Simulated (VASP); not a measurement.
SnS: single point with PBE

The system is SnS.

```
Sn S
1.0
     0.00000    3.26514    3.26514
     3.26514    0.00000    3.26514
     3.26514    3.26514    0.00000
Sn S
1 1
Cartesian
  0.0000 0.0000 0.0000
  1.6326 1.6326 1.6326
```

Measurements of this composition are mostly on another form, of space group No. 62.

```
Program                : VASP 6.6.1
Task                   : single point
Functional             : PBE
Potentials or basis    : VASP PAW PBE potentials, release 64 (Sn_d_GW, S_GW)
Cutoff                 : 450 eV
k mesh                 : 4 × 4 × 4
Occupations            : gaussian, width 0.02 eV
Spin                   : no spin polarisation
Further INCAR settings : ALGO = Fast; EDIFF = 1e-06; NBANDS = 17
```

```yaml
Pressure: -0.3 GPa
Band_gap_on_the_k_mesh: 0.18 eV, indirect (least direct gap 0.75 eV)
```

Levels at points of the mesh, in eV from the valence-band top:
```tsv
k point	band 6	band 7	band 8	band 9	band 10	band 11	band 12	band 13	band 14	band 15
(0.00, 0.00, 0.00)	-12.98	-4.99	-2.38	-2.38	-2.38	1.81	1.81	1.81	5.45	7.73
(0.50, 0.00, 0.00)	-12.44	-7.05	-2.86	-2.86	-2.04	2.50	2.50	3.18	6.89	7.98
(0.50, 0.50, 0.00)	-12.25	-7.32	-3.52	-3.52	-0.56	0.18	4.46	4.46	5.55	7.93
```

It took 11 s on 1 thread of Intel(R) Xeon(R) 6975P-C (Granite Rapids), on a shared host, peak memory 0.17 GiB.

Caveat: spin-orbit coupling is left out, which moves the levels of the heavy elements. A k mesh can miss the band edges.
